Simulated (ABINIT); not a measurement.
# InP (P6_3mc) in ABINIT: notebook

The runs below take InP through band structure, with PBEsol, r2SCAN.

Everything below comes from runs of ABINIT 10.8.3 (patched build). Logs are shortened: lines on timing, memory, paths and dates and some standing lists are left out, and cuts for length are marked. The log counts tension as positive stress, the text compression.

### Step 1. The structure

It takes space group P6_3mc (No. 186, hexagonal). The conventional cell has a = 4.168 Å, b = 4.168 Å, c = 6.840 Å, α = 90.00°, β = 90.00°, γ = 120.00°. In (site symmetry 3m) has 4 P at 2.55 to 2.56 Å as nearest neighbours. P (site symmetry 3m) is surrounded by 4 In at 2.55 to 2.56 Å.

Measurements of this composition are mostly on another form, of space group No. 216.

### Step 2. Band structure, PBEsol

File run.abi:

```
# Datasets: ground state, then fixed potential
ndtset 2

# Pseudopotentials
pp_dirpath "./"
pseudos "In.GGA_PBE-JTH.xml, P.GGA_PBE-JTH.xml"

# Structure
acell 3*1.0 Angstrom
rprim
     4.1681106533     0.0000000000     0.0000000000
    -2.0840553266     3.6096897115     0.0000000000
     0.0000000000     0.0000000000     6.8399900700
ntypat 2
znucl 49 15
natom 4
typat 1 1 2 2
xcart
    -0.0000000002     2.4064598078     0.0013423481
     2.0840553269     1.2032299037     3.4213373831
    -0.0000000002     2.4064598078     2.5636607682
     2.0840553269     1.2032299037     5.9836558032 Angstrom

# Plane-wave basis
ecut 22.0
pawecutdg 44.0
pawxcdev 0

# Exchange and correlation
ixc -116133

# Bands and occupations
occopt 3
tsmear 0.05 eV

# SCF cycle
nstep 100

# Output
iomode 3
prtwf 0
prteig 0
prtebands 0
enunit 1
prtden1 1
prtvha1 1
prtvclmb1 1
prtpot1 1

# Dataset 1
kptopt1 1
ngkpt1 7 7 4
nshiftk1 1
shiftk1 0.0 0.0 0.0
nband1 22
tolvrs1 1.0e-9

# Dataset 2: bands along G-M-K-G-A-L-H-A
iscf2 -2
getden2 1
nband2 28
nbdbuf2 4
tolwfr2 1.0e-11
kptopt2 -7
ndivsm2 6
prteig2 1
kptbounds2
     0.0000000000     0.0000000000     0.0000000000
     0.5000000000     0.0000000000     0.0000000000
     0.3333333333     0.3333333333     0.0000000000
     0.0000000000     0.0000000000     0.0000000000
     0.0000000000     0.0000000000     0.5000000000
     0.5000000000     0.0000000000     0.5000000000
     0.3333333333     0.3333333333     0.5000000000
     0.0000000000     0.0000000000     0.5000000000
```

Potentials or basis: JTH PAW PBE v2.0.

Command:

```
$ abinit run.abi > log 2>&1
```

run.abo:

```text
.Version 10.8.3 of ABINIT
 DATASET    1 : space group P6_3 m c (#186); Bravais hP (primitive hexag.)
================================================================================
 Values of the parameters that define the memory need for DATASET  1.
     intxc =       0    ionmov =       0      iscf =      17    lmnmax =      18
     lnmax =       6     mgfft =      60  mpssoang =       3    mqgrid =    3860
     natom =       4  nloc_mem =       2    nspden =       1   nspinor =       1
    nsppol =       1      nsym =      12    n1xccc =       1    ntypat =       2
    occopt =       3   xclevel =       2
       mpw =        3446          nfft =       77760          nkpt =          24
 PAW method is used; the additional fine FFT grid is defined by:
   mgfftf=        80    nfftf =    184320
================================================================================
================================================================================

 DATASET    2 : space group P6_3 m c (#186); Bravais hP (primitive hexag.)
================================================================================
 Values of the parameters that define the memory need for DATASET  2.
     intxc =       0    ionmov =       0      iscf =      -2    lmnmax =      18
     lnmax =       6     mgfft =      60  mpssoang =       3    mqgrid =    3860
     natom =       4  nloc_mem =       2    nspden =       1   nspinor =       1
    nsppol =       1      nsym =      12    n1xccc =       1    ntypat =       2
    occopt =       3   xclevel =       2
       mpw =        3452          nfft =       77760          nkpt =          69
 PAW method is used; the additional fine FFT grid is defined by:
   mgfftf=        80    nfftf =    184320
================================================================================
================================================================================

--------------------------------------------------------------------------------
------------- Echo of variables that govern the present computation ------------
--------------------------------------------------------------------------------
 -outvars: echo values of preprocessed input variables --------
            acell      1.8897261259E+00  1.8897261259E+00  1.8897261259E+00 Bohr
              amu      1.14820000E+02  3.09737620E+01
             ecut      2.20000000E+01 Hartree
           enunit           1
           getden1          0
           getden2          1
             iscf1         17
             iscf2         -2
[... 1042 lines left out ...]
 reduced coordinates (array xred) for    4 atoms
       0.333333333333      0.666666666667      0.000196250007
       0.666666666667      0.333333333333      0.500196250007
       0.333333333333      0.666666666667      0.374804750002
       0.666666666667      0.333333333333      0.874804750002

 cartesian coordinates (angstrom) at end:
    1      0.00000000003333     2.40645980766667     0.00134234810000
    2      2.08405532666667     1.20322990383333     3.42133738310000
    3      0.00000000003333     2.40645980766667     2.56366076820000
    4      2.08405532666667     1.20322990383333     5.98365580320000
 length scales=  1.889726125908  1.889726125908  1.889726125908 bohr
              =  1.000000000000  1.000000000000  1.000000000000 angstroms
 Eigenvalues (   eV  ) for nkpt=  69  k points:
 kpt#   1, nband= 28, wtk=  1.00000, kpt=  0.0000  0.0000  0.0000 (reduced coord)
  -9.86793   -9.75423   -9.74816   -9.74816   -9.72692   -9.72692   -9.62801   -9.62801
  -9.59572   -9.59572   -7.05505   -5.36731   -1.33911    3.38286    3.38286    4.29940
   4.40651    4.40651    4.95168    5.49367    8.27389    8.27389    8.56488    9.77708
   9.77708   11.89489   12.08854   12.19683
 kpt#   2, nband= 28, wtk=  1.00000, kpt=  0.0455  0.0000  0.0000 (reduced coord)
  -9.86905   -9.75393   -9.75021   -9.74714   -9.72573   -9.72563   -9.62846   -9.62797
  -9.59645   -9.59545   -7.03418   -5.35199   -1.32767    3.19736    3.34460    4.05598
   4.28359    4.38386    5.25976    5.66616    8.21166    8.31661    8.61087    9.74323
   9.84309   11.76721   11.89835   12.05109
 kpt#   3, nband= 28, wtk=  1.00000, kpt=  0.0909  0.0000  0.0000 (reduced coord)
  -9.87231   -9.75959   -9.74957   -9.74420   -9.72225   -9.72189   -9.62974   -9.62773
  -9.59855   -9.59466   -6.97203   -5.30675   -1.29496    2.76925    3.23831    3.51757
   4.21351    4.31742    5.68735    6.04245    8.08123    8.43690    8.73092    9.67430
  10.03408   11.34926   11.72752   11.94265
 kpt#   4, nband= 28, wtk=  1.00000, kpt=  0.1364  0.0000  0.0000 (reduced coord)
  -9.87750   -9.77143   -9.74562   -9.73975   -9.71663   -9.71605   -9.63174   -9.62707
[... 314 lines left out ...]
  -9.81882   -9.81882   -9.73525   -9.73525   -9.73392   -9.73392   -9.61285   -9.61285
  -9.61007   -9.61007   -6.32431   -6.32431    0.85144    0.85144    3.38098    3.38098
   3.71500    3.71500    6.53887    6.53887    8.48822    8.48822    9.09613    9.09613
   9.64861    9.64861   13.06215   13.06862
 kpt#  68, nband= 28, wtk=  1.00000, kpt=  0.0256  0.0256  0.5000 (reduced coord)
  -9.81373   -9.81373   -9.73796   -9.73796   -9.73777   -9.73777   -9.61109   -9.61109
  -9.61037   -9.61037   -6.37787   -6.37787    0.88320    0.88320    3.70200    3.70200
   3.81046    3.81046    6.20948    6.20948    8.73877    8.73877    8.92843    8.92843
   9.54293    9.54293   13.07634   13.08281
 kpt#  69, nband= 28, wtk=  1.00000, kpt=  0.0000  0.0000  0.5000 (reduced coord)
  -9.81197   -9.81197   -9.73901   -9.73901   -9.73901   -9.73901   -9.61047   -9.61047
  -9.61047   -9.61047   -6.39587   -6.39587    0.89164    0.89164    3.84223    3.84223
   3.84223    3.84223    6.06597    6.06597    8.87174    8.87174    8.87174    8.87174
   9.46199    9.46199   13.08384   13.08581

== END DATASET(S) ==============================================================
================================================================================

 -outvars: echo values of variables after computation  --------
            acell      1.8897261259E+00  1.8897261259E+00  1.8897261259E+00 Bohr
           etotal1    -1.2942415603E+02
            fcart1     1.7092714262E-29  2.2697511315E-28 -4.6796284515E-05
                       1.7092714262E-29 -8.8816348624E-29 -4.6796284515E-05
                      -5.1278142786E-29 -4.9342415901E-29  4.6796284515E-05
                       1.7092714262E-29 -8.8816348624E-29  4.6796284515E-05
            rprim      4.1681106533E+00  0.0000000000E+00  0.0000000000E+00
                      -2.0840553266E+00  3.6096897115E+00  0.0000000000E+00
                       0.0000000000E+00  0.0000000000E+00  6.8399900700E+00
           strten1     3.0569224674E-05  3.0569224766E-05  2.9992471209E-05
                       0.0000000000E+00  0.0000000000E+00 -5.4375651934E-14
           xangst      3.3332904189E-11  2.4064598077E+00  1.3423481000E-03
                       2.0840553267E+00  1.2032299038E+00  3.4213373831E+00
                       3.3332904189E-11  2.4064598077E+00  2.5636607682E+00
                       2.0840553267E+00  1.2032299038E+00  5.9836558032E+00
             xred      3.3333333333E-01  6.6666666667E-01  1.9625000713E-04
                       6.6666666667E-01  3.3333333333E-01  5.0019625001E-01
                       3.3333333333E-01  6.6666666667E-01  3.7480475000E-01
                       6.6666666667E-01  3.3333333333E-01  8.7480475000E-01
 Calculation completed.
```

Wall time 2.2 min (1 thread of Intel Xeon 6975P-C (Granite Rapids), shared host); peak memory 0.23 GiB.

What came out:

```yaml
Free_energy: -3521.8107 eV
Pressure: -0.9 GPa
Band_gap_on_the_k_mesh: 0.55 eV, direct
Band_gap_along_the_path: 0.55 eV, direct
Valence_electrons_inside_the_program's_atomic_spheres: In 11.24; P 1.54
```

Forces on the atoms (eV/Å):
```
In   0.000  0.000 -0.002
In   0.000  0.000 -0.002
P    0.000  0.000  0.002
P    0.000  0.000  0.002
```

Levels at the corners of the path, in eV from the valence-band top:
```tsv
point	band 16	band 17	band 18	band 19	band 20	band 21
Γ	-0.11	0.00	0.00	0.55	1.09	3.87
M	-2.32	-1.96	-1.00	1.74	2.42	3.58
K	-2.55	-2.55	-2.31	2.50	4.18	4.18
Γ	-0.11	0.00	0.00	0.55	1.09	3.87
A	-0.56	-0.56	-0.56	1.66	1.66	4.47
L	-1.81	-1.75	-1.75	1.65	1.65	3.21
H	-3.23	-1.45	-1.45	2.42	2.42	4.56
A	-0.56	-0.56	-0.56	1.66	1.66	4.47
```

Caveat: the PAW data sets were made with another functional, which shifts forces and pressure a little; spin-orbit coupling is left out, which moves the levels of the heavy elements.

### Step 3. Band structure, r2SCAN

Edit run.abi of step 2 so:

```diff
@@ -24,8 +24,9 @@
 # Plane-wave basis
-ecut 22.0
-pawecutdg 44.0
-pawxcdev 0
+ecut 26.0
+pawecutdg 48.0
 
 # Exchange and correlation
-ixc -116133
+ixc -497498
+usekden 1
+pawxcdev 0
 
@@ -45,2 +46,3 @@
 prtden1 1
+prtkden1 1
 prtvha1 1
@@ -55,3 +57,3 @@
 nband1 22
-tolvrs1 1.0e-9
+tolvrs1 1.0e-7
 
@@ -60,2 +62,3 @@
 getden2 1
+getkden2 1
 nband2 28
```

Potentials or basis: JTH PAW PBE v2.0.

Command:

```
$ abinit run.abi > log 2>&1
```

It took 8.3 min on 1 thread of Intel Xeon 6975P-C (Granite Rapids), shared host; peak memory 0.3 GiB.

The run converged. Its results:

* Free energy: -2372.8374 eV
* Pressure: -0.2 GPa
* Band gap on the k mesh: 1.08 eV, direct
* Band gap along the path: 1.08 eV, direct
* Valence electrons inside the program's atomic spheres: In 11.19; P 1.56

Forces in eV/Å, atoms in the order of the input:
```
In   0.000  0.000  0.003
In   0.000  0.000  0.003
P    0.000  0.000 -0.003
P    0.000  0.000 -0.003
```

Levels at the corners of the path, in eV from the valence-band top:
```
point  band 15  band 16  band 17  band 18  band 19  band 20  band 21  band 22
    Γ    -1.05    -0.11     0.00     0.00     1.08     1.54     4.29     4.29
    M    -3.53    -2.38    -1.96    -1.02     2.12     2.87     3.94     5.12
    K    -3.95    -2.58    -2.58    -2.35     2.84     4.63     4.63     6.66
    Γ    -1.05    -0.11     0.00     0.00     1.08     1.54     4.29     4.29
    A    -0.57    -0.57    -0.57    -0.57     2.13     2.13     4.90     4.90
    L    -1.84    -1.84    -1.79    -1.79     2.05     2.05     3.63     3.63
    H    -3.28    -3.28    -1.49    -1.49     2.87     2.87     4.96     4.96
    A    -0.57    -0.57    -0.57    -0.57     2.13     2.13     4.90     4.90
```

Caveat: totals of a meta-GGA on PAW files have another zero than those of a GGA; the PAW data sets were made with another functional, which shifts forces and pressure a little; spin-orbit coupling is left out, which moves the levels of the heavy elements.
